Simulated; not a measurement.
A run of the program is set up as follows.

Contents of input.yaml:

```yaml
crystal:
  lattice:
    - [4.0696897567, 0.0, 0.0]
    - [0.0, 4.0696897567, 0.0]
    - [0.0, 0.0, 4.0696897567]
  atoms:
    - { symbol: Nb, position: [0.0, 0.0, 0.0] }
    - { symbol: Sr, position: [0.5, 0.5, 0.5] }
    - { symbol: O, position: [0.5, 0.0, 0.0] }
    - { symbol: O, position: [0.0, 0.0, 0.5] }
    - { symbol: O, position: [0.0, 0.5, 0.0] }
hamiltonian:
  xc: pbesol
  pseudopotentials: { kind: paw }
kpoints:
  mp_grid: { grid: [7, 7, 7] }
scf:
  occupations: { method: fermi_dirac, width: 0.05 }
output:
  forces: true
  stress: true
  eigenvalues: true
relax:
  f_tol: 0.01
  max_steps: 40
  cell: { stress_tol: 0.05 }
```

Potentials or basis: built-in PAW.

Command:

```console
$ dft run input.yaml --threads 2 --pin off --max-ram 5632MiB --backend cpu --events-out ev --progress --plain --runs-dir out
```

(1) Estimate the relaxed volume.

(2) Predict the relaxed cell.

(3) Estimate the space group after relaxing (to 0.05 Å).

Results:

(1) 12.97 Å³/atom.

(2) a = 4.017 Å, b = 4.017 Å, c = 4.017 Å, α = 90.00°, β = 90.00°, γ = 90.00°.

(3) Pm-3m (No. 221).

Caveat: the pressure holds a Pulay correction of +0.6 GPa for the finite cutoff; an odd number of electrons without spin polarisation forces a metal; a magnetic or distorted state may lie lower; the PAW data sets come from PBE, with cores solved anew for the run's functional, which leaves a small shift of forces and pressure.
